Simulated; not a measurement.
## From CdS2 to CdO2

The calculation used DFT PBE, scalar-relativistic, plane waves, PAW. All cells share a 420 eV cutoff and Γ-centred k meshes spaced about 0.3 Å⁻¹ or finer (0.25 for metals, 2π included). No spin polarisation.

The zero of energy is the elements' standard structures at the same level (O₂ as a molecule); no fitted shifts are applied.

CdS2 in the pyrite type (Pa-3 (No. 205); Materials Project) has a = 6.403 Å, 21.87 Å³/atom, shortest distance 2.09 Å (S–S), formation energy -0.341 eV/atom, a gap of 1.21 eV on its mesh:

```cif
data_structure
_symmetry_space_group_name_H-M 'Pa-3'
_symmetry_Int_Tables_number 205
_cell_length_a 6.4027
_cell_length_b 6.4027
_cell_length_c 6.4027
_cell_angle_alpha 90.000
_cell_angle_beta 90.000
_cell_angle_gamma 90.000
_cell_volume 262.47
loop_
_atom_site_label
_atom_site_type_symbol
_atom_site_symmetry_multiplicity
_atom_site_Wyckoff_symbol
_atom_site_fract_x
_atom_site_fract_y
_atom_site_fract_z
_atom_site_occupancy
Cd1 Cd 4 a 0.00000 0.50000 0.50000 1
S1 S 8 c 0.90555 0.09445 0.59445 1
```

Question: O takes the place of S, and the cell is relaxed in the same type. What changes?

Answer: CdO2 (Materials Project) has a = 5.389 Å, 13.04 Å³/atom, shortest distance 1.50 Å (O–O), formation energy -0.519 eV/atom, a gap of 1.28 eV on its mesh. The volume per atom changes by -40.4 % and the formation energy by -0.179 eV/atom (from unrounded values). The gap widens by 0.07 eV. The covalent radius goes from 1.05 Å (S) to 0.66 Å (O), a change of -0.39 Å, and the shortest distance changes by -0.59 Å; the electronegativity goes from 2.58 to 3.44.

```cif
data_structure
_symmetry_space_group_name_H-M 'Pa-3'
_symmetry_Int_Tables_number 205
_cell_length_a 5.3893
_cell_length_b 5.3893
_cell_length_c 5.3893
_cell_angle_alpha 90.000
_cell_angle_beta 90.000
_cell_angle_gamma 90.000
_cell_volume 156.53
loop_
_atom_site_label
_atom_site_type_symbol
_atom_site_symmetry_multiplicity
_atom_site_Wyckoff_symbol
_atom_site_fract_x
_atom_site_fract_y
_atom_site_fract_z
_atom_site_occupancy
Cd1 Cd 4 b 0.50000 0.00000 0.00000 1
O1 O 8 c 0.08019 0.41981 0.58019 1
```

Kohn–Sham gaps at this level usually fall short of measured ones. The reference form of S is held partly by dispersion forces, which this level lacks. Whether either cell is stable depends on other phases, which aren't compared here.
